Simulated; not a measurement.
The system is ScS.

```
CELL_PARAMETERS angstrom
0.00000 2.58300 2.58300
2.58300 0.00000 2.58300
2.58300 2.58300 0.00000
ATOMIC_POSITIONS crystal
Sc 0.50000 0.50000 0.50000
S 0.00000 0.00000 0.00000
```

| Item | Value |
| --- | --- |
| Program | unnamed code |
| Task | relaxation of cell and atoms |
| Functional | LDA |
| Potentials or basis | all-electron LAPW, scalar-relativistic |
| Basis error allowed | 0.001 eV/atom |
| k mesh | 9 × 9 × 9 |
| Occupations | fermi-dirac, width 0.05 eV |
| Spin | no spin polarisation |

At the start: volume 17.23 Å³/atom.

**Question.** How do energy, volume and symmetry change on relaxing?

**Answer.** Over 4 steps the energy falls by 9.4 meV/atom and the volume is 16.57 Å³/atom (-3.9 %); space group Fm-3m (No. 225, to 0.05 Å).

Step by step:
```tsv
step	energy change (eV)	largest force (eV/Å)	volume (Å³)
1	0.0000	0.0000	34.47
2	-0.0185	0.0000	32.98
3	-0.0187	0.0000	33.14
4	-0.0187	0.0000	33.14
```

Final structure:
```cif
data_structure
_symmetry_space_group_name_H-M 'P 1'
_symmetry_Int_Tables_number 1
_cell_length_a 3.6053
_cell_length_b 3.6053
_cell_length_c 3.6053
_cell_angle_alpha 60.000
_cell_angle_beta 60.000
_cell_angle_gamma 60.000
_cell_volume 33.14
loop_
_atom_site_label
_atom_site_type_symbol
_atom_site_fract_x
_atom_site_fract_y
_atom_site_fract_z
_atom_site_occupancy
Sc1 Sc 0.50000 0.50000 0.50000 1
S1 S 0.00000 0.00000 0.00000 1
```

Run time: the LDA cell relaxation behind this (2 atoms in its input) needed 14 s on one thread of Arm Neoverse V1, with a peak memory of 0.27 GiB. The command was `dft run input.yaml --threads 1 --pin off --max-ram 3072MiB --backend cpu --events-out ev --progress --plain --runs-dir out`. The host was shared, and the program was a development build.
